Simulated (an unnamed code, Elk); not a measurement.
Deep levels in TbTl

```
Tb Tl
1.0
     3.76000    0.00000    0.00000
     0.00000    3.76000    0.00000
     0.00000    0.00000    3.76000
Tb Tl
1 1
Direct
  0.00000 0.00000 0.00000
  0.50000 0.50000 0.50000
```

Atom numbers follow the list: Tb1, Tl2.

The cell is COD entry 1527558, as deposited and not checked against the literature; nothing was relaxed.

Where the f shell is localised, expect the real compound to differ from this run without U.

Runs of this kind can end on a higher state of the open shell or of the magnetic order, so this needn't be the ground state of the method.

The calculation used DFT, PBE, all-electron APW+lo, Dirac cores, scalar-relativistic bands (Elk 11.2.3 with local patches).

Settings: a Γ-centred 9×9×9 k mesh, Fermi–Dirac smearing of 0.0272 eV, R·Kmax = 8 on the mean sphere radius, lmax = 10, spin-polarised from start moments Tb1 up, ending with a cell moment of 6.05 μB; the unnamed code's LAPW agrees with Elk's plain run of this crystal in finding no gap and within 0.2 μB a magnetic atom in the moment (where the two part, Elk's levels and gaps are left out).

Levels are Kohn–Sham eigenvalues in eV below the Fermi level. Cores are solved by the Dirac equation on point nuclei, without Breit or QED terms; the bands are scalar-relativistic. These are initial-state values: measured binding energies are usually larger (except deep s levels of the heaviest atoms), while splittings and shifts carry over better.

Tb1 (sphere radius 2.80 bohr, 63.11 e inside): 1s 51805.6, 2s 8582.9, 2p1/2 8155.5, 2p3/2 7408.9, 3s 1903.76, 3p1/2 1718.11, 3p3/2 1563.98, 3d3/2 1244.47, 3d5/2 1210.85, 4s 376.75, 4p1/2 304.00, 4p3/2 269.60, 4d3/2 149.84, 4d5/2 143.61
Tl2 (sphere radius 2.80 bohr, 79.85 e inside): 1s 85488.3, 2s 15205.3, 2p1/2 14592.9, 2p3/2 12526.8, 3s 3626.3, 3p1/2 3350.8, 3p3/2 2891.4, 3d3/2 2438.0, 3d5/2 2339.9, 4s 806.61, 4p1/2 687.98, 4p3/2 576.29, 4d3/2 383.03, 4d5/2 362.19, 4f5/2 112.72, 4f7/2 108.12, 5s 126.85

Q: What are the spin–orbit splittings of the core shells of Tl2?

A: 2p 2066.1 eV, 3p 459.4 eV, 3d 98.1 eV, 4p 111.7 eV, 4d 20.8 eV, 4f 4.6 eV.

Wall time of the runs with 2 atoms in the input: unnamed code, 2.4 min on one thread (processor not recorded). Some hosts were shared with other jobs. The unnamed code was a development build.
